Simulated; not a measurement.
The system is NbRu.

```
Ru Nb
1.0
     3.00000    0.00000    0.00000
     0.00000    3.00000    0.00000
     0.00000    0.00000    3.38000
Ru Nb
1 1
Cartesian
  1.5000 1.5000 1.6900
  0.0000 0.0000 0.0000
```

A run of the program on this cell left the log below. Logs are shortened: lines on timing, memory, paths and dates and some standing lists are left out, and cuts for length are marked.

```text
Warning: RAYON_NUM_THREADS=2 ignored (pool sized by the plan → 2); use --threads N
Engine: dft, aarch64-unknown-linux-gnu
Pseudopotentials: kind: paw
Pseudopotential: Ru, paw, valence charge 16, recommended cutoff 420 eV (normal), Ru.paw
Pseudopotential: Nb, paw, valence charge 13, recommended cutoff 420 eV (normal), Nb.paw
Functional definition: PBEsol
  exchange = pbesol_x
  correlation = pbesol_c
Crystal: 2 atoms, lattice volume = 30.420 Å³
Basis set: ecut = 420 eV, 595 PW (Γ), exchange–correlation on 48×48×48 points (8 copies of the dense FFT grid, shifted against one another)
Bands: 19, of which v1, the nominal top of the filled ones, is band 15 counted from 1 (14 counted from 0)
Symmetry: 16 space group operations
Space group: P4/mmm (ITA 123), of the structure as read, at distance tolerance 3.1e-5 Å
k-points: 75 of 648
Non-local potential: Ru, projectors of the file, l = 0: 3, l = 1: 2, l = 2: 2, l = 3: 1
Non-local potential: Nb, projectors of the file, l = 0: 3, l = 1: 2, l = 2: 2, l = 3: 1
PAW form: soft (Blöchl's): semilocal exchange-correlation on the pseudo side does not see the compensation charge
PAW frozen core: Ru, regenerated for the run's functional, and the local potential with it (the file was generated under x = pbe(κ = 0.804, μ = 0.2195149727645171), c = pbe(β = 0.06672455060314922))
PAW frozen core: Nb, regenerated for the run's functional, and the local potential with it (the file was generated under x = pbe(κ = 0.804, μ = 0.2195149727645171), c = pbe(β = 0.06672455060314922))
PAW one-centre angular grid: Ru, 590 points (default); XC on 64 Gauss nodes
PAW one-centre angular grid: Nb, 590 points (default); XC on 64 Gauss nodes
Initial density: superposition of atomic densities (neutral atoms: chi_scale 0, normalization atom), corrected by the library's trained network
Initial wavefunctions: pseudopotential atomic-orbital guess
Functional: x = pbesol(κ = 0.804, μ = 0.12345679012345678), c = pbesol(β = 0.046)
SCF iter   1: F=—  HF=-10312.297234 eV  |F-HF|=—  |Δ(HF+E_count)|=         —  Δρ=7.47e-3  dr2=1.16e-2  ethr=1.77e-3  ⟨swp⟩=5.0  Hψ=5910  notcnv=0
preconditioner: auto → none  [metal: Δε(μ)=0.018 eV  Ē_g=5.315 eV  σ=0.050 eV  W_gap=0.09  n_scr=6 (ndim 8)  ℏωp=24.3 eV  f_vac=0.000  D(μ)=3.17/eV (n_scr^D=40)  sad-step TF]
SCF iter   2: F=—  HF=-10312.295413 eV  |F-HF|=—  |Δ(HF+E_count)|=   1.82e-3  Δρ=3.59e-3  dr2=2.72e-3  ethr=4.00e-5  ⟨swp⟩=2.3  Hψ=2941  notcnv=0
[... 68 lines left out ...]
SCF converged after 8 iterations
Free energy (F): -10312.296033 eV
Harris-Foulkes:  -10312.296033 eV  (|F-HF|=1.82e-12)
Internal energy: -10312.272737 eV  (E = F + TS)
E sigma→0 (E₀):  -10312.284385 eV
Entropy (-TS):   -0.023297 eV (-11.648 meV/atom)
Fermi energy:    21.658470 eV
--- Per-component energies (eV) ---
  E_band       = -115.431910
  E_kinetic    = 912.896464
  E_local      = -2004.773539  (includes V_loc(G=0)·N_el)
  E_nonlocal   = 465.856208
  E_hartree    = 647.792996
  E_xc         = -365.422207
  E_vxc        = -453.093549  (∫ρ·V_xc dr)
  E_paw        = -6417.460596  (= ΣΔE_a)
  E_vpaw       = -331.903296  (= ΣTr[D̂ρ^β])
  E_aug_tail   = -0.000189  (compensation charges beyond the density's cutoff)
  E_ewald      = -3551.603878
  E_core_change = 0.442005  (= ΣΔE_core)
  E_smearing   = -0.023297  (= −TS)
  E_closure    = -0.000000  (closes the sum)
  Σ components = -10312.296033   (vs F -10312.296033, Δ=0.00e0)
--- Forces (eV/Å), atoms counted from 1 ---
  atom   1  Ru    -0.00000000    -0.00000000    -0.00000000
  atom   2  Nb     0.00000000     0.00000000     0.00000000
  max |Σ_I F_I| component: 9.31e-29 eV/Å
--- Stress (GPa, compression-positive) ---
        5.013927      -0.000000       0.000000
       -0.000000       5.013927      -0.000000
        0.000000      -0.000000       5.005635
  P = ⅓ Tr σ = 5.0112 GPa (50.112 kbar)
--- Band table (eV; the first three rows and the last of 75) ---
  k-point 0: bands = ["-51.2045", "-33.5718", "-21.2596", "-21.1668", "-21.1668", "-9.5625", "-9.3863", "-9.3863", "14.0546", "15.6360", "15.8696", "19.2242", "19.2242", "20.1129", "21.9802", "23.2679", "25.4526", "25.6355", "25.6355"]
  k-point 1: bands = ["-51.2039", "-33.5708", "-21.2643", "-21.1652", "-21.1652", "-9.6057", "-9.3881", "-9.3881", "14.3609", "15.8668", "16.0197", "19.2770", "19.2770", "20.2011", "21.6219", "23.2447", "24.9493", "24.9493", "25.2714"]
  k-point 2: bands = ["-51.2024", "-33.5684", "-21.2756", "-21.1613", "-21.1613", "-9.7088", "-9.3924", "-9.3924", "15.2052", "16.4572", "16.4642", "19.4444", "19.4444", "20.4385", "20.7243", "23.0612", "23.6776", "23.6776", "24.8180"]
  k-point 74: bands = ["-51.1734", "-33.4441", "-21.3174", "-21.3162", "-21.2770", "-9.9166", "-9.9129", "-9.7186", "17.8999", "18.0295", "18.3959", "18.7580", "18.9159", "19.0026", "21.3375", "22.1436", "24.8386", "25.7139", "29.7040"]
--- Relaxed structure (4 steps of the walk, 4 accepted, 1 SCFs on fresh bases) ---
  F+E_penalty+E_count = -10312.29603313 eV   max|allowed force component| = 5.443e-29 eV/Å   (the final SCF, on the basis selected at the relaxed cell)
  cell:  # Å, volume = 30.3802 Å³
    - [3.0166741779318538, -1.8508675321564278e-34, 0.0]
    - [-1.8508675321564278e-34, 3.0166741779318538, 0.0]
    - [0.0, 0.0, 3.338365427874935]
  atoms:
    - { symbol: Ru, position: [0.49999999999999994, 0.49999999999999994, 0.5] }
    - { symbol: Nb, position: [8.902410550227457e-36, 5.03111582151939e-36, 0.0] }
```

Problem. What input gives this log?

Solution. Relaxation of cell and atoms with PBEsol, no spin polarisation. The files as run (others can give the same):

input.yaml
```yaml
crystal:
  lattice:
    - [3.0, 0.0, 0.0]
    - [0.0, 3.0, 0.0]
    - [0.0, 0.0, 3.38]
  atoms:
    - { symbol: Ru, position: [0.5, 0.5, 0.5] }
    - { symbol: Nb, position: [0.0, 0.0, 0.0] }
hamiltonian:
  xc: pbesol
  pseudopotentials: { kind: paw }
kpoints:
  mp_grid: { grid: [9, 9, 8] }
scf:
  occupations: { method: fermi_dirac, width: 0.05 }
output:
  forces: true
  stress: true
  eigenvalues: true
relax:
  f_tol: 0.01
  max_steps: 40
  cell: { stress_tol: 0.05, p_target: 5.0 }
```

Potentials or basis: built-in PAW.
Launch:
```console
$ dft run input.yaml --threads 2 --pin off --max-ram 5632MiB --backend cpu --events-out ev --progress --plain --runs-dir out
```

Caveat: the plane-wave basis is chosen anew once the cell has moved, so the energies of steps on either side of that aren't comparable; the PAW data sets come from PBE, with cores solved anew for the run's functional, which leaves a small shift of forces and pressure.

Timing: the PBEsol cell relaxation behind this (2 atoms in its input) took 7.1 s of wall time on 2 threads of Arm Neoverse V2, with a peak memory of 0.34 GiB. The host was shared, and the program was a development build.
